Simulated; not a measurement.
The system is KCl (Sylvite).

```
K Cl
1.0
     0.00000    3.14647    3.14647
     3.14647    0.00000    3.14647
     3.14647    3.14647    0.00000
K Cl
1 1
Direct
  0.00000 0.00000 0.00000
  0.50000 0.50000 0.50000
```

Base run:

* Program: an electronic-structure code
* Functional: r2SCAN
* Potentials or basis: all-electron LAPW, scalar-relativistic
* Cutoff: 139 eV
* Density cutoff: 558 eV
* Basis error allowed: 0.001 eV/atom
* k mesh: 7 × 7 × 7
* Occupations: fermi-dirac, width 0.05 eV
* Spin: no spin polarisation

Its results: band gap on the k mesh 5.83 eV, direct; pressure 0.0 GPa.

The run is repeated on the same cell with these changes: functional from r2SCAN to LDA. What comes out?

Band gap on the k mesh 4.74 eV, direct; pressure -2.0 GPa.

r2SCAN gives the wider gap, since meta-GGAs in the generalised Kohn-Sham scheme recover part of the derivative discontinuity.

Not every run made on this cell is shown here.

Wall time of the runs with 2 atoms in the input: LDA band structure, 4.1 s; r2SCAN band structure, 5.4 s. They ran on one thread of Arm Neoverse V2. Each time covers all that its run computed. The hosts were shared, and the program was a development build.
